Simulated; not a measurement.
Cs2HgBr4: a ladder of calculations

Cell of run 1: an entry of the Crystallography Open Database (COD), atoms as given.

Space group P2_1/c (No. 14); a = 7.8730, b = 10.2310, c = 15.9800 Å, β = 119.52°.

```
site  Wyckoff  site symmetry       x       y       z
 Cs1       4e              1  0.6396  0.8814  0.8980
 Cs5       4e              1  0.0685  0.0159  0.3282
  Hg       4e              1  0.3282  0.7790  0.5755
Br13       4e              1  0.3347  0.0278  0.5897
Br17       4e              1  0.1212  0.6758  0.4070
Br21       4e              1  0.6717  0.6754  0.6384
Br25       4e              1  0.1927  0.6857  0.6817
```

One atom of each set is listed.

Relaxed positions (PBE, cell held):

Cs1 (0.6269, 0.8893, 0.8922)
Cs5 (0.0571, 0.0110, 0.3292)
Hg (0.3288, 0.7804, 0.5755)
Br13 (0.3217, 0.0353, 0.5877)
Br17 (0.1017, 0.6653, 0.4077)
Br21 (0.6784, 0.6799, 0.6290)
Br25 (0.2216, 0.6912, 0.6992)

All runs are DFT with the program (plane waves and PAW, scalar-relativistic unless spin–orbit coupling is named, Γ-centred meshes, Fermi–Dirac smearing where given) in this cell.

Run 1: PBE, atoms as given; 420 eV, 4×3×2 k-points, smearing 0.02 eV.
Run 2: PBE, atoms relaxed; 420 eV, 4×3×2 k-points, smearing 0.02 eV.
Run 3: r2SCAN, at the relaxed atoms; 500 eV, 4×3×2 k-points, smearing 0.02 eV.

```csv
run,Hg V_zz (η),Br13 V_zz (η),Br17 V_zz (η),Br21 V_zz (η),Br25 V_zz (η)
1,-5.15 (0.28),33.4 (0.03),29.6 (0.04),27.9 (0.05),28.4 (0.14)
2,-5.69 (0.22),34.9 (0.07),31.2 (0.02),29.7 (0.05),29.3 (0.16)
3,?,?,?,?,?
```

V_zz in 10²¹ V/m²; 5 of the 7 sets of like atoms are followed.

Q: Estimate the row of run 3.

A: Hg: -6.41 (0.21); Br13: 33.3 (0.07); Br17: 30.0 (0.03); Br21: 28.4 (0.03); Br25: 28.2 (0.17). It lies nearest to run 2, from whose tensors on these sites it differs by 1.60 at most (largest principal value of the difference, on Br13). Taken one at a time, the positions of the atoms (as given or relaxed) move the tensors on these sites by up to 4.54 (largest principal value of the change, on Br25), the functional (r2SCAN with its higher cutoff) by 1.60 (Br13).

Leaving out spin–orbit coupling shifts gradients on Hg by a few per cent, and by more where contributions nearly cancel. In run 1 the atoms aren't at the calculated equilibrium (largest force 0.55 eV/Å).

Run times: 3 timed runs behind this (inputs of 28 atoms) took 57 s to 3.8 min of wall time each, on 4 threads of Arm Neoverse V2. Launch command: `dft run input.yaml --threads 4 --pin off --max-ram 8192MiB --backend cpu --events-out ev --progress --plain --runs-dir out`. The hosts were shared, and the program was a development build.
